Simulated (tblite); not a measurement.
## WO₃: one setting at a time in tblite

Simulated with tblite 0.8.0. This is a test of settings. The cell began as a database structure and was relaxed with r2SCAN in plane waves (unnamed code). All runs are without spin polarisation.

It is cubic, Pm-3m (No. 221); a = 3.796 Å in the conventional setting, 13.68 Å³ an atom. W has 6 O at 1.90 Å; O has 2 W at 1.90 Å.

The base run uses GFN1-xTB on a cluster of 108 atoms.

```python
import json
from ase import Atoms
from ase.build import make_supercell
from ase.units import Bohr, GPa, Hartree
from tblite.interface import Calculator

atoms = Atoms(['W', 'O', 'O', 'O'],
              cell=[[3.79643, 0.0, 0.0], [0.0, 3.79643, 0.0], [0.0, 0.0, 3.79643]],
              scaled_positions=[[-0.0, -0.0, -0.0], [0.0, 0.0, 0.5], [0.0, 0.5, -0.0], [0.5, -0.0, -0.0]],
              pbc=True)
cluster = make_supercell(atoms, [[3, 0, 0], [0, 3, 0], [0, 0, 3]])
calc = Calculator('GFN1-xTB', cluster.numbers, cluster.positions / Bohr, lattice=cluster.cell[:] / Bohr, periodic=cluster.pbc)
calc.set('temperature', 0.02 / Hartree)
calc.set('max-iter', 150)
res = calc.singlepoint()
levels = res.get('orbital-energies') * Hartree
nv = round(res.get('orbital-occupations').sum() / 2)
cells = len(cluster) // len(atoms)
out = {'energy_per_cell': res.get('energy') * Hartree / cells, 'homo': levels[nv - 1], 'lumo': levels[nv],
       'stress': (-res.get('virial') * Hartree / cluster.get_volume() / GPa).tolist(), 'charges': res.get('charges')[:len(atoms)].tolist(), 'electrons': 2 * nv / cells}
json.dump(out, open('results.json', 'w'))
for key, value in out.items():
    print(key, value)
```

Command: `python run.py`. It took 4.6 s on 1 thread of Arm Neoverse V2, on a shared host, peak memory 0.14 GiB.

It converged with a gap of 1.34 eV and a pressure of -1.35 GPa (positive in compression). xTB was fitted to molecules, so gaps, charges and pressures of solids can be far off.

Each further run moved one setting: temperature (electronic temperature in eV); accuracy (scale of the thresholds); charge (charge of the whole cluster); cluster (size of the cluster in conventional cells). Changes are from the base run, which isn't itself converged in every setting; energies of another Hamiltonian, functional, basis or charge aren't compared, and those at a high electronic temperature are mostly its entropy term.

| setting | how it ended | gap change (eV) | energy change (meV/atom) | pressure change (GPa) | time (s) |
| --- | --- | --- | --- | --- | --- |
| temperature = 0.001 | converged | 0.00 | 0.0 | 0.00 | 4.5 |
| accuracy = 0.01 | converged | 0.00 | 0.0 | 0.00 | 4.8 |
| temperature = 0.1 | converged | 0.00 | 0.0 | 0.00 | 4.6 |
| charge = -2.0 (poor on purpose) | converged | – | – | – | 4.7 |
| cluster = 1x1x1 (poor on purpose) | not converged | – | – | – | 0.74 |

temperature = 0.001 changes nothing that matters here. accuracy = 0.01 changes nothing that matters here. temperature = 0.1 changes nothing that matters here. With cluster = 1x1x1 the cycle ended unconverged.

The end of the log, shortened, for cluster = 1x1x1:

```
    142     -14.80975629673   2.9349589E-02   1.1293315E+00
    143     -14.83978648779  -3.0030191E-02   1.1331183E+00
    144     -14.81065028078   2.9136207E-02   1.1286888E+00
    145     -14.84047621639  -2.9825936E-02   1.1324034E+00
    146     -14.81154923431   2.8926982E-02   1.1280423E+00
    147     -14.84117563591  -2.9626402E-02   1.1316860E+00
    148     -14.81245386603   2.8721770E-02   1.1273916E+00
    149     -14.84188528473  -2.9431419E-02   1.1309655E+00
    150     -14.81336485282   2.8520432E-02   1.1267360E+00
------------------------------------------------------------
 total:                                   0.135 sec
tblite.exceptions.TBLiteRuntimeError: SCF not converged in 150 cycles
```

No spin-orbit coupling is included; it can move band edges with weight on the heavy atoms by tenths of an eV.
